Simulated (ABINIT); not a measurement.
# TiPt (Pm-3m) in ABINIT: reference runs

How does TiPt come out in PBE? The cell is run as given and disturbed.

Everything below comes from runs of ABINIT 10.8.3 (patched build). Logs are shortened: lines on timing, memory, paths and dates and some standing lists are left out, and cuts for length are marked. The log counts tension as positive stress, the text compression.

### 1 The crystal as given

It takes space group Pm-3m (No. 221, cubic). The conventional cell has a = 3.192 Å, b = 3.192 Å, c = 3.192 Å, α = 90.00°, β = 90.00°, γ = 90.00°. Around Pt (site symmetry m-3m) lie 8 Ti at 2.76 Å. Ti (site symmetry m-3m) has 8 Pt at 2.76 Å as nearest neighbours.

### 2 Single point, PBE

Input file run.abi:

```
# Pseudopotentials
pp_dirpath "./"
pseudos "Pt.GGA_PBE-JTH.xml, Ti.GGA_PBE-JTH.xml"

# Structure
acell 6.0320057898 6.0320057898 6.0320057898
rprim
     1.0000000000     0.0000000000     0.0000000000
     0.0000000000     1.0000000000     0.0000000000
     0.0000000000     0.0000000000     1.0000000000
ntypat 2
znucl 78 22
natom 2
typat 1 2
xred
     0.0000000000     0.0000000000     0.0000000000
     0.5000000000     0.5000000000     0.5000000000

# Plane-wave basis
ecut 16.0
pawecutdg 32.0

# k points
kptopt 1
ngkpt 8 8 8
nshiftk 1
shiftk 0.0 0.0 0.0

# Exchange and correlation
ixc 11

# Bands and occupations
nband 15
occopt 3
tsmear 0.05 eV

# SCF cycle
nstep 100
tolvrs 1.0e-9

# Output
iomode 3
prtwf 0
prteig 0
prtebands 0
enunit 2
prtden 1
prtvha 1
prtvclmb 1
prtpot 1
```

Potentials or basis: JTH PAW PBE v2.0.

Run with:

```console
> abinit run.abi > log 2>&1
```

run.abo:

```text
.Version 10.8.3 of ABINIT
 Symmetries : space group Pm -3 m (#221); Bravais cP (primitive cubic)
================================================================================
 Values of the parameters that define the memory need of the present run
     intxc =       0    ionmov =       0      iscf =      17    lmnmax =      18
     lnmax =       6     mgfft =      24  mpssoang =       3    mqgrid =    3001
     natom =       2  nloc_mem =       2    nspden =       1   nspinor =       1
    nsppol =       1      nsym =      48    n1xccc =       1    ntypat =       2
    occopt =       3   xclevel =       2
       mpw =         683          nfft =       13824          nkpt =          35
 PAW method is used; the additional fine FFT grid is defined by:
   mgfftf=        32    nfftf =     32768
================================================================================
================================================================================

--------------------------------------------------------------------------------
------------- Echo of variables that govern the present computation ------------
--------------------------------------------------------------------------------
 -outvars: echo values of preprocessed input variables --------
            acell      6.0320057898E+00  6.0320057898E+00  6.0320057898E+00 Bohr
              amu      1.95080000E+02  4.78800000E+01
             ecut      1.60000000E+01 Hartree
           enunit           2
              ixc          11
         kptrlatt        8    0    0      0    8    0      0    0    8
          kptrlen      4.82560463E+01
            natom           2
            nband          15
            ngfft          24      24      24
          ngfftdg          32      32      32
             nkpt          35
            nstep         100
             nsym          48
           ntypat           2
           occopt           3
        pawecutdg      3.20000000E+01 Hartree
         pawxcdev           0
        prtebands           0
           prteig           0
           prtpot           1
         prtvclmb           1
           prtvha           1
            prtwf           0
          spgroup         221
           tolvrs      1.00000000E-09
           tsmear      1.83746611E-03 Hartree
            typat      1  2
           useylm           1
           xangst      0.0000000000E+00  0.0000000000E+00  0.0000000000E+00
                       1.5959999989E+00  1.5959999989E+00  1.5959999989E+00
            xcart      0.0000000000E+00  0.0000000000E+00  0.0000000000E+00
                       3.0160028949E+00  3.0160028949E+00  3.0160028949E+00
             xred      0.0000000000E+00  0.0000000000E+00  0.0000000000E+00
                       5.0000000000E-01  5.0000000000E-01  5.0000000000E-01
            znucl       78.00000   22.00000

================================================================================

 chkinp: Checking input parameters for consistency.

================================================================================
== DATASET  1 ==================================================================

--- !DatasetInfo
iteration_state: {dtset: 1, }
dimensions: {natom: 2, nkpt: 35, mband: 15, nsppol: 1, nspinor: 1, nspden: 1, mpw: 683, }
cutoff_energies: {ecut:  16.0, pawecutdg:  32.0, }
electrons: {nelect:   2.20000000E+01, charge:   0.00000000E+00, occopt:   3.00000000E+00, tsmear:   1.83746611E-03, }
meta: {optdriver: 0, ionmov: 0, optcell: 0, iscf: 17, paral_kgb: 0, }
...

 Exchange-correlation functional for the present dataset will be:
  GGA: Perdew-Burke-Ernzerhof functional - ixc=11
  J.P.Perdew, K.Burke, M.Ernzerhof, PRL 77, 3865 (1996)

 Real(R)+Recip(G) space primitive vectors, cartesian coordinates (Bohr,Bohr^-1):
 R(1)=  6.0320058  0.0000000  0.0000000  G(1)=  0.1657823  0.0000000  0.0000000
 R(2)=  0.0000000  6.0320058  0.0000000  G(2)=  0.0000000  0.1657823  0.0000000
 R(3)=  0.0000000  0.0000000  6.0320058  G(3)=  0.0000000  0.0000000  0.1657823
 Unit cell volume ucvol=  2.1947510E+02 bohr^3
 Angles (23,13,12)=  9.00000000E+01  9.00000000E+01  9.00000000E+01 degrees

 Coarse grid specifications (used for wave-functions):

 getcut: wavevector=  0.0000  0.0000  0.0000  ngfft=  24  24  24
         ecut(hartree)=     16.000   => boxcut(ratio)=   2.20965

 getcut : COMMENT -
  Note that boxcut > 2.2 ; recall that boxcut=Gcut(box)/Gcut(sphere) = 2
  is sufficient for exact treatment of convolution.
  Such a large boxcut is a waste : you could raise ecut
  e.g. ecut=   19.530292 Hartrees makes boxcut=2

 Fine grid specifications (used for densities):

 getcut: wavevector=  0.0000  0.0000  0.0000  ngfft=  32  32  32
         ecut(hartree)=     32.000   => boxcut(ratio)=   2.08328

[... 56 lines left out ...]
 At SCF step   26       nres2   =  1.49E-10 < tolvrs=  1.00E-09 =>converged.

 Cartesian components of stress tensor (hartree/bohr^3)
  sigma(1 1)=  6.21277864E-05  sigma(3 2)=  0.00000000E+00
  sigma(2 2)=  6.21277864E-05  sigma(3 1)=  0.00000000E+00
  sigma(3 3)=  6.21277864E-05  sigma(2 1)=  0.00000000E+00

--- !ResultsGS
iteration_state: {dtset: 1, }
comment   : Summary of ground state results
lattice_vectors:
- [  6.0320058,   0.0000000,   0.0000000, ]
- [  0.0000000,   6.0320058,   0.0000000, ]
- [  0.0000000,   0.0000000,   6.0320058, ]
lattice_lengths: [   6.03201,    6.03201,    6.03201, ]
lattice_angles: [ 90.000,  90.000,  90.000, ] # degrees, (23, 13, 12)
lattice_volume:   2.1947510E+02
convergence: {deltae: -8.669E-13, res2:  1.485E-10, residm:  3.998E-05, diffor: null, }
etotal    :  -8.57297790E+01
entropy   :   0.00000000E+00
fermie    :   3.23075923E-01
cartesian_stress_tensor: # hartree/bohr^3
- [  6.21277864E-05,   0.00000000E+00,   0.00000000E+00, ]
- [  0.00000000E+00,   6.21277864E-05,   0.00000000E+00, ]
- [  0.00000000E+00,   0.00000000E+00,   6.21277864E-05, ]
pressure_GPa:  -1.8279E+00
xred      :
- [  0.0000E+00,   0.0000E+00,   0.0000E+00, Pt]
- [  5.0000E-01,   5.0000E-01,   5.0000E-01, Ti]
cartesian_forces: # hartree/bohr
- [ -0.00000000E+00,  -0.00000000E+00,  -0.00000000E+00, ]
- [ -0.00000000E+00,  -0.00000000E+00,  -0.00000000E+00, ]
force_length_stats: {min:   0.00000000E+00, max:   0.00000000E+00, mean:   0.00000000E+00, }
...

 Integrated electronic density in atomic spheres:
 ------------------------------------------------
 Atom  Sphere_radius  Integrated_density
    1        2.51622          8.64146819
    2        2.30803         10.08615311

================================================================================

 ----iterations are completed or convergence reached----

 Mean square residual over all n,k,spin=   11.435E-08; max=  39.981E-06
 reduced coordinates (array xred) for    2 atoms
       0.000000000000      0.000000000000      0.000000000000
       0.500000000000      0.500000000000      0.500000000000
 rms dE/dt=  0.0000E+00; max dE/dt=  0.0000E+00; dE/dt below (all hartree)
    1       0.000000000000      0.000000000000      0.000000000000
    2       0.000000000000      0.000000000000      0.000000000000

 cartesian coordinates (angstrom) at end:
    1      0.00000000000000     0.00000000000000     0.00000000000000
    2      1.59599999891581     1.59599999891581     1.59599999891581

 cartesian forces (hartree/bohr) at end:
    1     -0.00000000000000    -0.00000000000000    -0.00000000000000
    2     -0.00000000000000    -0.00000000000000    -0.00000000000000
 frms,max,avg= 0.0000000E+00 0.0000000E+00   0.000E+00  0.000E+00  0.000E+00 h/b

 cartesian forces (eV/Angstrom) at end:
    1     -0.00000000000000    -0.00000000000000    -0.00000000000000
    2     -0.00000000000000    -0.00000000000000    -0.00000000000000
 frms,max,avg= 0.0000000E+00 0.0000000E+00   0.000E+00  0.000E+00  0.000E+00 e/A
 length scales=  6.032005789800  6.032005789800  6.032005789800 bohr
              =  3.191999997832  3.191999997832  3.191999997832 angstroms
 Fermi (or HOMO) energy (hartree) =   0.32308   Average Vxc (hartree)=  -0.42924
 Eigenvalues (hartree) for nkpt=  35  k points:
 kpt#   1, nband= 15, wtk=  0.00195, kpt=  0.0000  0.0000  0.0000 (reduced coord)
  -1.79472   -0.91861   -0.91861   -0.91861    0.00695    0.11948    0.11948    0.21454
   0.21454    0.21454    0.34632    0.34632    0.40352    0.40352    0.40352
      occupation numbers for kpt#   1
   2.00000    2.00000    2.00000    2.00000    2.00000    2.00000    2.00000    2.00000
   2.00000    2.00000    0.00001    0.00001    0.00000    0.00000    0.00000
 prteigrs : prtvol=0 or 1, do not print more k-points.

 Fermi (or HOMO) energy (eV) =   8.79134   Average Vxc (eV)= -11.68010
 Eigenvalues (   eV  ) for nkpt=  35  k points:
 kpt#   1, nband= 15, wtk=  0.00195, kpt=  0.0000  0.0000  0.0000 (reduced coord)
 -48.83670  -24.99679  -24.99679  -24.99679    0.18910    3.25127    3.25127    5.83797
   5.83797    5.83797    9.42380    9.42380   10.98022   10.98022   10.98022
 prteigrs : prtvol=0 or 1, do not print more k-points.

--- !EnergyTerms
iteration_state     : {dtset: 1, }
comment             : Components of total free energy in Hartree
kinetic             :  1.53672054118448E+01
hartree             :  1.34626979317201E+01
xc                  : -6.11515582854185E+00
Ewald energy        : -7.33392215319250E+01
psp_core            :  5.75254690046180E+00
local_psp           : -4.34941680406901E+01
PAW spherical_terms :  2.63732350078622E+00
internal            : -8.57287716563441E+01
'-kT*entropy'       : -9.93896336669766E-04
total_energy        : -8.57297655526807E+01
total_energy_eV     : -2.33282576323139E+03
...

--- !EnergyTermsDC
iteration_state     : {dtset: 1, }
comment             : '"Double-counting" decomposition of free energy'
band_energy         : -6.41466546798033E+00
Ewald energy        : -7.33392215319250E+01
psp_core            :  5.75254690046180E+00
xc_dc               : -1.26286300726199E+01
PAW spherical_terms :  9.01185091682226E-01
internal            : -8.57287850803813E+01
'-kT*entropy'       : -9.93896336669766E-04
total_energy_dc     : -8.57297789767179E+01
total_energy_dc_eV  : -2.33282612851805E+03
...

--- !EnergyTermsWithPAWCore
iteration_state     : {dtset: 1, }
comment             : 'Components of total free energy, including PAW core contributions'
Total energy        : -1.92676075437658E+04
Total energy DC     : -1.92676075571898E+04
Total energy (eV)   : -5.24298310909388E+05
Total energy DC (eV): -5.24298311274674E+05
...

 Cartesian components of stress tensor (hartree/bohr^3)
  sigma(1 1)=  6.21277864E-05  sigma(3 2)=  0.00000000E+00
  sigma(2 2)=  6.21277864E-05  sigma(3 1)=  0.00000000E+00
  sigma(3 3)=  6.21277864E-05  sigma(2 1)=  0.00000000E+00

-Cartesian components of stress tensor (GPa)         [Pressure= -1.8279E+00 GPa]
- sigma(1 1)=  1.82786258E+00  sigma(3 2)=  0.00000000E+00
- sigma(2 2)=  1.82786258E+00  sigma(3 1)=  0.00000000E+00
- sigma(3 3)=  1.82786258E+00  sigma(2 1)=  0.00000000E+00

== END DATASET(S) ==============================================================
================================================================================

 -outvars: echo values of variables after computation  --------
            acell      6.0320057898E+00  6.0320057898E+00  6.0320057898E+00 Bohr
           etotal     -8.5729778977E+01
            fcart     -0.0000000000E+00 -0.0000000000E+00 -0.0000000000E+00
                      -0.0000000000E+00 -0.0000000000E+00 -0.0000000000E+00
           strten      6.2127786395E-05  6.2127786395E-05  6.2127786395E-05
                       0.0000000000E+00  0.0000000000E+00  0.0000000000E+00
           xangst      0.0000000000E+00  0.0000000000E+00  0.0000000000E+00
                       1.5959999989E+00  1.5959999989E+00  1.5959999989E+00
             xred      0.0000000000E+00  0.0000000000E+00  0.0000000000E+00
                       5.0000000000E-01  5.0000000000E-01  5.0000000000E-01
 Calculation completed.
```

Run time: 17 s. Hardware: 1 thread of Intel Xeon 6975P-C (Granite Rapids), shared host; peak memory 0.11 GiB.

What came out:

| Item | Value |
| --- | --- |
| Free energy | -2332.8261 eV |
| Pressure | -1.8 GPa |
| Band gap on the k mesh | none (metal or under the smearing width) |
| Valence electrons inside the program's atomic spheres | Pt 8.64; Ti 10.09 |

Spin-orbit coupling is left out, which matters for the levels of Pt.

### 3 Single point, PBE (atoms moved at random, drawn with an rms of 0.05 Å)

Input file run.abi:

```
pp_dirpath "./"
pseudos "Pt.GGA_PBE-JTH.xml, Ti.GGA_PBE-JTH.xml"

acell 3*1.0 Angstrom
rprim
     3.1920000000     0.0000000000     0.0000000000
     0.0000000000     3.1920000000     0.0000000000
     0.0000000000     0.0000000000     3.1920000000
ntypat 2
znucl 78 22
natom 2
typat 1 2
xred
    -0.0033480000     0.0131920000    -0.0032330000
     0.4875420000     0.5108900000     0.4862820000
chkprim 0
chksymtnons 0
tolsym 1.0e-6

ecut 16.0
pawecutdg 32.0

kptopt 1
ngkpt 8 8 8
nshiftk 1
shiftk 0.0 0.0 0.0

ixc 11

nband 15
occopt 3
tsmear 0.05 eV

nstep 100
tolvrs 1.0e-9

iomode 3
prtwf 0
prtden 0
prteig 0
prtebands 0
enunit 2
```

Potentials or basis: JTH PAW PBE v2.0.

Run with:

```console
> abinit run.abi > log 2>&1
```

Run time: 86 s. Hardware: 1 thread of Intel Xeon 6975P-C (Granite Rapids), shared host; peak memory 0.17 GiB.

It converged, with:

```yaml
Free_energy: -2332.8241 eV
Pressure: -1.8 GPa
Largest_force: 0.111 eV/Å
Band_gap_on_the_k_mesh: none (metal or under the smearing width)
Valence_electrons_inside_the_program's_atomic_spheres: Pt 8.65; Ti 10.09
```

Forces on the atoms (eV/Å):
```
Pt  -0.072 -0.018 -0.083
Ti   0.072  0.018  0.083
```

Levels at points of the mesh, in eV from the Fermi level:
```tsv
k point	band 8	band 9	band 10	band 11	band 12	band 13	band 14	band 15
(0.00, 0.00, 0.00)	-2.96	-2.95	-2.95	0.63	0.64	2.19	2.19	2.20
(0.50, 0.00, 0.00)	-3.36	-3.35	-2.42	-0.96	-0.73	0.19	0.19	1.36
(0.00, 0.50, 0.00)	-3.36	-3.35	-2.42	-0.96	-0.73	0.19	0.20	1.36
(0.50, 0.50, 0.00)	-4.13	-1.48	-0.87	0.06	0.06	1.03	2.13	2.41
(0.00, 0.00, 0.50)	-3.36	-3.35	-2.42	-0.96	-0.73	0.19	0.19	1.36
(0.50, 0.00, 0.50)	-4.13	-1.48	-0.86	0.06	0.06	1.04	2.13	2.42
(0.00, 0.50, 0.50)	-4.13	-1.48	-0.87	0.06	0.06	1.03	2.13	2.41
(0.50, 0.50, 0.50)	-1.92	-1.92	-1.92	-1.42	-1.42	2.19	2.19	3.86
```
